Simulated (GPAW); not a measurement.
A run of GPAW 26.7.0 is set up as follows.

File run.py:

```python
import numpy as np
from ase import Atoms
from ase.dft.bandgap import bandgap
from ase.io import write
from gpaw import GPAW, PW
from gpaw.response.df import DielectricFunction

atoms = Atoms(['As', 'Al'],
              cell=[[0.0, 2.8304, 2.8304],
                    [2.8304, 0.0, 2.8304],
                    [2.8304, 2.8304, 0.0]],
              scaled_positions=[[0.75, 0.75, 0.75],
                                [0.0, 0.0, 0.0]],
              pbc=True)

calc = GPAW(mode=PW(400),
            xc='RPBE',
            kpts={'size': (7, 7, 7), 'gamma': True},
            occupations={'name': 'fermi-dirac', 'width': 0.001},
            nbands=11,
            convergence={'density': 1e-06},
            maxiter=150,
            txt='gpaw.txt')
atoms.calc = calc
energy = atoms.get_potential_energy()
calc.write('gs.gpw')
write('result.traj', atoms)
print(f'Energy: {energy:.6f} eV')
print('Fermi level:', round(calc.get_fermi_level(), 4), 'eV')
print(f'Gap: {bandgap(calc)[0]:.4f} eV, direct: {bandgap(calc, direct=True)[0]:.4f} eV')

for size in [(20, 20, 20)]:
    name = 'x'.join(str(n) for n in size)
    dense = calc.fixed_density(kpts={'size': size, 'gamma': True},
                               nbands=30, convergence={'bands': 24, 'eigenstates': 1e-7},
                               update_fermi_level=True, txt=f'dense-{name}.txt')
    dense.write(f'{name}.gpw', mode='all')
    df = DielectricFunction(f'{name}.gpw', frequencies=np.array([0.0]), hilbert=False, eta=0.001,
                            ecut=80, nbands=24, intraband=False, txt=f'df-{name}.txt')
    for xc in ['RPA']:
        for direction in ['x', 'y', 'z', [0, 1, 1], [1, 0, 1], [1, 1, 0]]:
            e0, e = df.get_macroscopic_dielectric_constant(xc=xc, direction=direction)
            print(f'{name} {xc} {direction}: {e0:.4f} without, {e:.4f} with local fields')
```

Potentials or basis: the program's PAW data sets (release 1.2.1) made for this functional, pw.

Command:

```console
$ OMP_NUM_THREADS=1 python run.py
```

(1) Predict the electronic dielectric tensor (diagonal).

(2) Predict the band gap on the k mesh.

Answers

(1) 8.24.

(2) 1.62 eV, indirect (least direct gap 2.19 eV).

Caveat: the long-wavelength limit can be off by a per cent or two.

**Measured values to compare with.**

From a printed reference work, textbook, for a bulk crystal of AlAs: high-frequency dielectric constant 8.16.

Measured high-frequency dielectric constant of AlAs: 8.16 (a printed reference work, textbook). This calculation gives 8.24 (+1.0 %).

Run time: a run of the GPAW calculation behind this (2 atoms in its input) took 1.7 min on one thread of Arm Neoverse V1. The host was shared with other jobs.
